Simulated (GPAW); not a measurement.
The system is AlCu3.

```
Cu Al
1.0
     3.63738    0.00000    0.00000
     0.00000    3.63738    0.00000
     0.00000    0.00000    3.63738
Cu Al
3 1
Direct
  0.00000 0.50000 0.50000
  0.50000 0.00000 0.50000
  0.50000 0.50000 0.00000
  0.00000 0.00000 0.00000
```

The cell comes from a database or a generator and needn't be the stable form of this composition.

```yaml
Program: GPAW 26.7.0
Task: relaxation of cell and atoms
Functional: PBEsol
Dispersion: D3
Potentials_or_basis: PAW data sets generated in the run's folder for this functional
Cutoff: 600 eV
Basis: pw
k_mesh: 7 × 7 × 7
Occupations: fermi-dirac, width 0.05 eV
Spin: no spin polarisation
```

At the start: pressure -5.5 GPa; volume 12.03 Å³/atom.

Q: How do energy, volume and symmetry change on relaxing?

A: Over 3 steps the energy falls by 7.2 meV/atom and the volume is 11.58 Å³/atom (-3.7 %); space group Pm-3m (No. 221, to 0.05 Å).

Step by step:
| step | energy change (eV) | largest force (eV/Å) | pressure (GPa) | volume (Å³) |
| --- | --- | --- | --- | --- |
| 1 | 0.0000 | 0.0000 | -5.49 | 48.12 |
| 2 | -0.0066 | 0.0000 | -4.87 | 47.91 |
| 3 | -0.0288 | 0.0000 | 0.24 | 46.33 |

Final structure:
```
Cu Al
1.0
     3.59150    0.00000    0.00000
     0.00000    3.59150    0.00000
     0.00000    0.00000    3.59150
Cu Al
3 1
Direct
  0.00000 0.50000 0.50000
  0.50000 0.00000 0.50000
  0.50000 0.50000 0.00000
  0.00000 0.00000 0.00000
```

Caveat: with this Cu data set, volumes or pressures lay over 1.5 % or 2 GPa off other programs in two to four cells of ten; the real-space grid changes only in steps as the cell moves; pairwise dispersion overbinds metals, which lowers pressure and volume.

Time and hardware: the PBEsol+D3 cell relaxation behind this (4 atoms in its input) took 86 s of wall time on one thread of Arm Neoverse V1. The host was shared with other jobs.
